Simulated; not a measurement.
**Ge₇Se₈: nudged elastic band, vacancy jump**

These are results of DFT PBE+D3(BJ), scalar-relativistic, plane waves, PAW, not measurements. Cutoff 420 eV, Γ-centred 4×4×2 k-points, Gaussian smearing of 0.05 eV. No spin polarisation.

5 inner image(s), climbing immediate, force tolerance 0.05 eV/Å, at most 5 iterations, fixed cell. The cell carries a charge of -2 e on a uniform background, with no finite-size correction, so the barrier is rough in so small a cell.

It took 5.1 min on 4 threads of AMD EPYC 9R45 96-Core Processor (Zen 5) (shared host), peak memory 4.3 GiB.

Command:
```bash
dft run input.yaml --threads 4 --pin off --max-ram 9216MiB --backend cpu --events-out ev --progress --plain --runs-dir out
```

Input:
```yaml
crystal:
  lattice:
    - [0.0, -3.8767405791, -4.4288126076]
    - [0.0, -3.8767405791, 4.4288126076]
    - [-10.962394547, 0.0, 0.0]
  atoms:
    - { symbol: Ge, position: [0.2916987737, 0.9583012263, 0.6269255865] }
    - { symbol: Ge, position: [0.3062268727, 0.4323829087, 0.8652548885] }
    - { symbol: Ge, position: [0.8176170913, 0.9437731273, 0.8652548885] }
    - { symbol: Ge, position: [0.7133337028, 0.5366662972, 0.0842471156] }
    - { symbol: Ge, position: [0.1883044643, 0.0616955357, 0.1231580078] }
    - { symbol: Ge, position: [0.1953933237, 0.5682434229, 0.3956312244] }
    - { symbol: Ge, position: [0.6817565771, 0.0546066763, 0.3956312244] }
    - { symbol: Se, position: [0.8673037747, 0.3826962253, 0.8620757114] }
    - { symbol: Se, position: [0.3663279487, 0.8836720513, 0.8568872894] }
    - { symbol: Se, position: [0.3732153459, 0.3872246796, 0.643394231] }
    - { symbol: Se, position: [0.8627753204, 0.8767846541, 0.643394231] }
    - { symbol: Se, position: [0.623773827, 0.626226173, 0.3540997569] }
    - { symbol: Se, position: [0.127893226, 0.122106774, 0.3547610464] }
    - { symbol: Se, position: [0.1366824078, 0.6202113521, 0.153019656] }
    - { symbol: Se, position: [0.6297886479, 0.1133175922, 0.153019656] }
total_charge: -2
basis:
  ecutwfc: 420
kpoints:
  mp_grid: { grid: [4, 4, 2] }
hamiltonian:
  xc: pbe
  dispersion: d3bj
scf:
  occupations: { method: gaussian, width: 0.05 }
output:
  forces: true
neb:
  images: 5
  f_tol: 0.05
  max_iterations: 5
  order_check: false
  final_atoms:
    - { symbol: Ge, position: [0.3182406004, 0.9453950636, 0.6043680216] }
    - { symbol: Ge, position: [0.2866615139, 0.4633384861, 0.9157655918] }
    - { symbol: Ge, position: [0.8116959042, 0.9383040958, 0.8768341579] }
    - { symbol: Ge, position: [0.6937720148, 0.5676136292, 0.1347430619] }
    - { symbol: Ge, position: [0.1823863708, 0.0562279852, 0.1347430619] }
    - { symbol: Ge, position: [-0.1953950636, 0.4317593996, 0.6043680216] }
    - { symbol: Ge, position: [0.708305332, 0.041694668, 0.3730713781] }
    - { symbol: Se, position: [0.86332045, 0.379789431, 0.8469825167] }
    - { symbol: Se, position: [0.370210569, 0.88667955, 0.8469825167] }
    - { symbol: Se, position: [0.3762270218, 0.3737729782, 0.6459042871] }
    - { symbol: Se, position: [0.8721022359, 0.8778977641, 0.6452334427] }
    - { symbol: Se, position: [0.6267775664, 0.6127699025, 0.3566043017] }
    - { symbol: Se, position: [0.1372300975, 0.1232224336, 0.3566043017] }
    - { symbol: Se, position: [0.1326939136, 0.6173060864, 0.1379297268] }
    - { symbol: Se, position: [0.6336801692, 0.1163198308, 0.1431110981] }
  climbing: immediate
```

Output (its end):
```
...
this run wrote the band of iteration 5 to <dir> as well, whether or not its events were kept: a new run's `neb.initial_path` can list its `images[].positions_ang`
a run's events are kept only if it was started with --events-out <file>, and are in that file
```

No converged result was reached.

Last band, not converged:

```
image s (Å)  ΔE (eV)
    0  0.000    0.000
    1  0.754    0.411
    2  1.491    0.482
    3  2.230    0.891
    4  2.970    0.482
    5  3.707    0.411
    6  4.461    0.000
```

Highest image over the start 0.891 eV, over the end 0.891 eV. The order of the saddle wasn't checked, and a path that keeps a symmetry can read too high.

By iteration:

| iteration | largest band force component (eV/Å) | highest image (eV) |
| --- | --- | --- |
| 1 | 0.270 | 1.044 |
| 2 | 0.221 | 0.989 |
| 3 | 0.516 | 0.997 |
| 4 | 0.167 | 0.916 |
| 5 | 0.571 | 0.891 |

Images of the last band (Å, true forces in eV/Å):

```xyz
15
Lattice="0.000 -3.877 -4.429 0.000 -3.877 4.429 -10.962 0.000 0.000" Properties=species:S:1:pos:R:3:forces:R:3 pbc="T T T" image=0 dE_eV=0.0000
Ge   -6.873   -4.846    2.952    0.003    0.000   -0.007
Ge   -9.485   -2.863    0.559    0.000    0.005    0.004
Ge   -9.485   -6.828    0.559    0.000   -0.005    0.004
Ge   -0.924   -4.846   -0.782    0.000    0.000    0.005
Ge   -1.350   -0.969   -0.561   -0.002    0.000   -0.002
Ge   -4.337   -2.960    1.651   -0.004   -0.001    0.000
Ge   -4.337   -2.855   -2.778   -0.004    0.001    0.000
Se   -9.450   -4.846   -2.146   -0.004    0.000   -0.012
Se   -9.394   -4.846    2.291   -0.012    0.000    0.007
Se   -7.053   -2.948    0.062    0.001   -0.002    0.001
Se   -7.053   -6.744    0.062    0.001    0.002    0.001
Se   -3.882   -4.846    0.011   -0.005    0.000   -0.002
Se   -3.889   -0.969   -0.026   -0.003    0.000   -0.001
Se   -1.677   -2.934    2.141    0.014    0.000    0.001
Se   -1.677   -2.881   -2.287    0.014    0.000    0.001
15
Lattice="0.000 -3.877 -4.429 0.000 -3.877 4.429 -10.962 0.000 0.000" Properties=species:S:1:pos:R:3:forces:R:3 pbc="T T T" image=1 dE_eV=0.4111
Ge   -6.737   -4.874    2.949   -0.166    0.097   -0.004
Ge   -9.424   -2.834    0.647    0.000    0.100    0.061
Ge   -9.364   -6.831    0.584   -0.174   -0.036    0.007
Ge   -1.174   -4.897   -0.745   -0.153    0.056    0.207
Ge   -1.491   -0.955   -0.565    0.162   -0.158    0.075
Ge   -4.751   -2.668    1.789    0.287   -0.334   -0.505
Ge   -4.353   -2.799   -2.865   -0.012    0.175    0.130
Se   -9.324   -4.801   -2.089   -0.220   -0.161   -0.129
Se   -9.241   -4.861    2.313   -0.274    0.058    0.024
Se   -6.946   -2.974    0.048   -0.170   -0.041    0.037
Se   -6.920   -6.771    0.077   -0.267    0.030   -0.163
Se   -3.940   -4.803   -0.102    0.145    0.210    0.254
Se   -4.011   -0.898   -0.055    0.212   -0.300    0.260
Se   -1.887   -2.980    2.194    0.231    0.185   -0.243
Se   -1.754   -2.911   -2.303    0.399    0.118   -0.012
15
Lattice="0.000 -3.877 -4.429 0.000 -3.877 4.429 -10.962 0.000 0.000" Properties=species:S:1:pos:R:3:forces:R:3 pbc="T T T" image=2 dE_eV=0.4824
Ge   -6.858   -5.019    2.897   -0.103    0.144   -0.010
Ge   -9.558   -2.866    0.641    0.008   -0.068   -0.074
Ge   -9.520   -6.913    0.487    0.115    0.006    0.060
Ge   -1.304   -4.853   -0.629    0.025    0.135    0.055
Ge   -1.359   -0.881   -0.516   -0.006    0.010   -0.050
Ge   -4.999   -2.406    1.951    0.388   -0.361   -0.309
Ge   -4.157   -2.656   -2.843   -0.039   -0.071    0.127
Se   -9.339   -4.862   -2.183   -0.141    0.122    0.061
Se   -9.389   -4.952    2.273    0.025    0.038    0.011
Se   -7.055   -3.057    0.080    0.041   -0.026    0.008
Se   -7.020   -6.876   -0.019   -0.106    0.071    0.076
Se   -3.884   -4.667   -0.079   -0.093    0.116   -0.019
Se   -3.928   -0.843    0.048   -0.008    0.031    0.016
Se   -1.807   -2.893    2.225   -0.030   -0.089    0.020
Se   -1.590   -2.790   -2.288   -0.078   -0.057    0.029
15
Lattice="0.000 -3.877 -4.429 0.000 -3.877 4.429 -10.962 0.000 0.000" Properties=species:S:1:pos:R:3:forces:R:3 pbc="T T T" image=3 dE_eV=0.8915
Ge   -6.831   -5.068    2.873   -0.056    0.074   -0.092
Ge   -9.627   -2.892    0.629    0.030   -0.067   -0.086
Ge   -9.558   -6.909    0.509    0.032   -0.002    0.066
Ge   -1.335   -4.861   -0.629   -0.030    0.067    0.086
Ge   -1.404   -0.844   -0.509   -0.032    0.002   -0.066
Ge   -5.481   -1.938    2.214    0.000    0.000    0.000
Ge   -4.132   -2.686   -2.873    0.056   -0.074    0.092
Se   -9.246   -4.871   -2.204   -0.012    0.075    0.004
Se   -9.369   -4.956    2.273    0.012    0.029    0.019
Se   -7.084   -3.102    0.044    0.051   -0.058    0.069
Se   -7.028   -6.924    0.003   -0.018   -0.020    0.035
Se   -3.878   -4.652   -0.044   -0.051    0.058   -0.069
Se   -3.935   -0.829   -0.003    0.018    0.020   -0.035
Se   -1.717   -2.882    2.204    0.012   -0.075   -0.004
Se   -1.594   -2.797   -2.273   -0.012   -0.029   -0.019
15
Lattice="0.000 -3.877 -4.429 0.000 -3.877 4.429 -10.962 0.000 0.000" Properties=species:S:1:pos:R:3:forces:R:3 pbc="T T T" image=4 dE_eV=0.4824
Ge   -6.805   -5.098    2.843    0.039    0.071   -0.127
Ge   -9.659   -2.900    0.629   -0.025   -0.135   -0.055
Ge   -9.603   -6.872    0.516    0.006   -0.010    0.050
Ge   -1.404   -4.887   -0.641   -0.008    0.068    0.074
Ge   -1.443   -0.840   -0.487   -0.115   -0.006   -0.060
Ge   -5.963   -1.471    2.478   -0.388    0.361    0.309
Ge   -4.104   -2.734   -2.897    0.103   -0.144    0.010
Se   -9.155   -4.860   -2.225    0.030    0.089   -0.020
Se   -9.373   -4.963    2.288    0.078    0.057   -0.029
Se   -7.078   -3.086    0.079    0.094   -0.116    0.019
Se   -7.034   -6.911   -0.048    0.008   -0.031   -0.016
Se   -3.907   -4.697   -0.080   -0.041    0.026   -0.008
Se   -3.942   -0.877    0.019    0.106   -0.071   -0.076
Se   -1.624   -2.892    2.183    0.141   -0.122   -0.061
Se   -1.574   -2.801   -2.273   -0.025   -0.038   -0.011
15
Lattice="0.000 -3.877 -4.429 0.000 -3.877 4.429 -10.962 0.000 0.000" Properties=species:S:1:pos:R:3:forces:R:3 pbc="T T T" image=5 dE_eV=0.4108
Ge   -6.609   -4.954    2.865    0.012   -0.174   -0.130
Ge   -9.788   -2.856    0.745    0.152   -0.056   -0.206
Ge   -9.472   -6.798    0.565   -0.162    0.158   -0.075
Ge   -1.539   -4.919   -0.647    0.000   -0.100   -0.061
Ge   -1.598   -0.923   -0.584    0.174    0.036   -0.008
Ge   -6.211   -1.208    2.640   -0.287    0.334    0.505
Ge   -4.226   -2.879   -2.949    0.166   -0.097    0.004
Se   -9.076   -4.774   -2.194   -0.231   -0.185    0.243
Se   -9.208   -4.842    2.303   -0.399   -0.118    0.011
Se   -7.022   -2.951    0.101   -0.145   -0.210   -0.254
Se   -6.952   -6.855    0.055   -0.212    0.300   -0.260
Se   -4.017   -4.779   -0.049    0.170    0.041   -0.037
Se   -4.042   -0.982   -0.077    0.267   -0.030    0.163
Se   -1.639   -2.953    2.089    0.220    0.161    0.128
Se   -1.722   -2.893   -2.313    0.274   -0.058   -0.024
15
Lattice="0.000 -3.877 -4.429 0.000 -3.877 4.429 -10.962 0.000 0.000" Properties=species:S:1:pos:R:3:forces:R:3 pbc="T T T" image=6 dE_eV=0.0000
Ge   -6.625   -4.899    2.778    0.004   -0.001    0.000
Ge  -10.039   -2.908    0.782    0.000    0.000   -0.005
Ge   -9.612   -6.784    0.561    0.002    0.000    0.002
Ge   -1.477   -4.890   -0.559   -0.001   -0.005   -0.005
Ge   -1.477   -0.925   -0.559   -0.001    0.005   -0.005
Ge   -6.625   -0.916    2.778    0.004    0.001    0.000
Ge   -4.090   -2.908   -2.952   -0.003    0.000    0.007
Se   -9.285   -4.819   -2.141   -0.014    0.000   -0.001
Se   -9.285   -4.873    2.287   -0.014    0.000   -0.001
Se   -7.081   -2.908   -0.011    0.006    0.000    0.002
Se   -7.073   -6.784    0.026    0.002    0.000    0.001
Se   -3.909   -4.805   -0.062   -0.001    0.002   -0.001
Se   -3.909   -1.010   -0.062   -0.001   -0.002   -0.001
Se   -1.512   -2.908    2.146    0.004    0.000    0.012
Se   -1.569   -2.908   -2.291    0.012    0.000   -0.006
```